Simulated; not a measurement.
Crystal: TaSeS.

```
Ta Se S
1.0
     3.43333    0.00000    0.00000
    -1.71666    2.97335    0.00000
     0.00000    0.00000    6.39995
Ta Se S
1 1 1
Cartesian
  0.0000 0.0000 0.0678
  1.7167 0.9911 4.7610
  0.0000 1.9822 1.5712
```

The cell comes from a database or a generator and needn't be the stable form of this composition.

| Item | Value |
| --- | --- |
| Program | unnamed code |
| Task | single point |
| Functional | PBEsol |
| Potentials or basis | all-electron LAPW, scalar-relativistic |
| Cutoff | 289 eV (chosen from the basis error) |
| Basis error allowed | 0.001 eV/atom |
| k mesh | 9 × 9 × 4 |
| Occupations | fermi-dirac, width 0.05 eV |
| Spin | no spin polarisation |

On this cell: pressure -4.3 GPa; largest force 0.420 eV/Å; band gap on the k mesh none (metal or under the smearing width).

The same run follows on a disturbed copy (atoms moved at random, drawn with an rms of 0.05 Å):

```xyz
3
Lattice="3.4333 0.0000 0.0000 -1.7167 2.9733 0.0000 0.0000 0.0000 6.3999" Properties=species:S:1:pos:R:3 pbc="T T T"
Ta    0.0524    0.0470    0.0697
Se    1.6929    0.9934    4.7784
S    -0.0022    2.0084    1.5906
```

Question: What does the disturbed cell give?

Answer: The energy (extrapolated to zero smearing) moves by +7.1 meV/atom; pressure -4.2 GPa; largest force 0.610 eV/Å; band gap on the k mesh none (metal or under the smearing width).

Forces in eV/Å, atoms in the order of the input:
```
Ta  -0.437 -0.214  0.369
Se   0.291  0.189  0.203
S    0.145  0.025 -0.572
```

Stress tensor (GPa, compression positive):
```
-4.12  0.26 -0.66
 0.26 -4.64 -0.68
-0.66 -0.68 -3.87
```

Caveats: this functional lacks dispersion, which binds the layers, so the pressure and a relaxed spacing across them are unreliable (some runs).

Timing: of two timed runs behind this (PBEsol single point; inputs of 3 atoms), the shorter needed 29 s of wall time and the longer 2 min, on 2 threads of Arm Neoverse V2. Launch command: `dft run input.yaml --threads 2 --pin off --max-ram 8192MiB --backend cpu --events-out ev --progress --plain --runs-dir out`. The hosts were shared, and the program was a development build.
